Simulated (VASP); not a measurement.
Set up this calculation in VASP 6.6.1, as the native input.

- Task: single point
- Functional: PBE
- Dispersion: D3(BJ)
- Potentials or basis: VASP PAW PBE potentials, release 64 (Sn_d, Bi_d, Te)
- Cutoff: 520 eV
- k mesh: 9 × 9 × 1
- Occupations: gaussian, width 0.02 eV
- Spin: no spin polarisation
- Dipole correction: no
- Further INCAR settings: ALGO = Fast; EDIFF = 1e-06; NBANDS = 70

The structure of SnBi4Te7 lies in POSCAR:

```
SnBi4Te7
1.0
    4.3991660714      0.0000000000      0.0000000000
   -2.1995830357      3.8097895733      0.0000000000
    0.0000000000      0.0000000000     23.8079575305
Sn Bi Te
1 4 7
Direct
    0.0000000000      0.0000000000      0.0000000000
    0.6666666667      0.3333333333      0.1629953867
    0.3333333333      0.6666666667      0.8370046133
    0.6666666667      0.3333333333      0.4153042671
    0.3333333333      0.6666666667      0.5846957329
    0.0000000000      0.0000000000      0.5000000000
    0.6666666667      0.3333333333      0.9225921484
    0.3333333333      0.6666666667      0.0774078516
    0.0000000000      0.0000000000      0.7647758633
    0.0000000000      0.0000000000      0.2352241367
    0.6666666667      0.3333333333      0.6572327090
    0.3333333333      0.6666666667      0.3427672910
```

The cell comes from a database or a generator and needn't be the stable form of this composition.

These files were run (other wordings do the same):

INCAR

```
SYSTEM = SnBi4Te7
ALGO     = Fast           ! electronic algorithm
EDIFF    = 1E-6           ! SCF threshold, eV
ENCUT    = 520            ! plane-wave cutoff, eV
GGA      = PE             ! functional
ISIF     = 2              ! what is computed and relaxed
ISMEAR   = 0              ! smearing method
IVDW     = 12             ! dispersion correction
LASPH    = .TRUE.         ! aspherical terms in the spheres
LCHARG   = .FALSE.        ! write CHGCAR
LREAL    = .FALSE.        ! projectors in reciprocal space
LWAVE    = .FALSE.        ! write WAVECAR
NBANDS   = 70             ! bands
NELM     = 100            ! most SCF steps
PREC     = Accurate       ! precision mode
SIGMA    = 0.02           ! smearing width, eV
```

KPOINTS

```
k-points
0
G
  9 9 1
  0 0 0
```

Potentials or basis: VASP PAW PBE potentials, release 64 (Sn_d, Bi_d, Te).

Command:

```console
$ cat potpaw_PBE.64/Sn_d/POTCAR potpaw_PBE.64/Bi_d/POTCAR potpaw_PBE.64/Te/POTCAR > POTCAR
$ mpirun -np 1 vasp_std > vasp.out
```

Results of the run:

```
Pressure                   : 0.0 GPa
Largest force              : 0.010 eV/Å
Band gap on the k mesh     : 0.68 eV, indirect (least direct gap 0.70 eV)
Dispersion energy per atom : -0.442 eV
```

Caveat: spin-orbit coupling is left out, which as a rule narrows the gap of such compounds by several tenths of an eV; an odd mesh through Γ misses points on the zone boundary, where band edges often lie.

Run time: 11 min on 1 thread of Intel(R) Xeon(R) Platinum 8488C (Sapphire Rapids), on a shared host, peak memory 0.66 GiB.
